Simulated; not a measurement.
## Deforming SnS

```yaml
crystal:
  lattice:
    - [0.00000, 2.90000, 2.90000]
    - [2.90000, 0.00000, 2.90000]
    - [2.90000, 2.90000, 0.00000]
  atoms:
    - { symbol: Sn, position: [0.50000, 0.50000, 0.50000] }
    - { symbol: S, position: [0.00000, 0.00000, 0.00000] }
```

Atoms are numbered in the order listed.

The cell is COD entry 1537798, as deposited and not checked against the literature; nothing was relaxed.

Spin–orbit coupling is left out, though it moves levels of the heavy atoms by tenths of an eV or more.

Level of theory: DFT, PBEsol, all-electron PAW with datasets made for the crystal, scalar-relativistic.

Sampling and basis: a Γ-centred 9×9×9 k mesh, Fermi–Dirac smearing of 0.03 eV, cutoff 260 eV (chosen by the program for this cell), no spin polarisation.

The unchanged cell is at -1.68 GPa.

x, y and z are the Cartesian axes of the cell as listed; fractional coordinates follow a strain, and an engineering shear is twice the off-diagonal strain component.

Vzz stands for the principal value of largest size of the field-gradient tensor, whatever its axis.

No spin–orbit coupling: at heavy atoms the gradients can be off by tens of per cent for that reason.

With equal xy, yz and zx engineering shear strains of -3 %: energy change +4 meV/atom; stress change (xx, yy, zz, yz, xz, xy) -0.02, -0.02, -0.02, 0.58, 0.58, 0.58 GPa, compression positive; Vzz in 10²¹ V/m²: Sn1 0 → 0.25 (η = 0.00), S2 0 → -0.84 (η = 0.00).

(1) With this change (equal xy, yz and zx engineering shear strains of +3 %), what becomes of the energy and stress and field gradients?

Answers

(1) Energy change +4 meV/atom; stress change (xx, yy, zz, yz, xz, xy) -0.02, -0.02, -0.02, -0.64, -0.64, -0.64 GPa, compression positive; Vzz in 10²¹ V/m²: Sn1 0 → -0.23 (η = 0.00), S2 0 → 0.79 (η = 0.00).

Run times: 3 timed runs behind this (inputs of 2 atoms) took 9.3 to 14 s of wall time each, on one thread of Arm Neoverse V1 or Intel Xeon Platinum 8175M (Skylake/Cascade Lake). Launch command: `dft run input.yaml --threads 1 --pin off --max-ram 3072MiB --backend cpu --events-out ev --progress --plain --runs-dir out`. The hosts were shared, and the program was a development build.
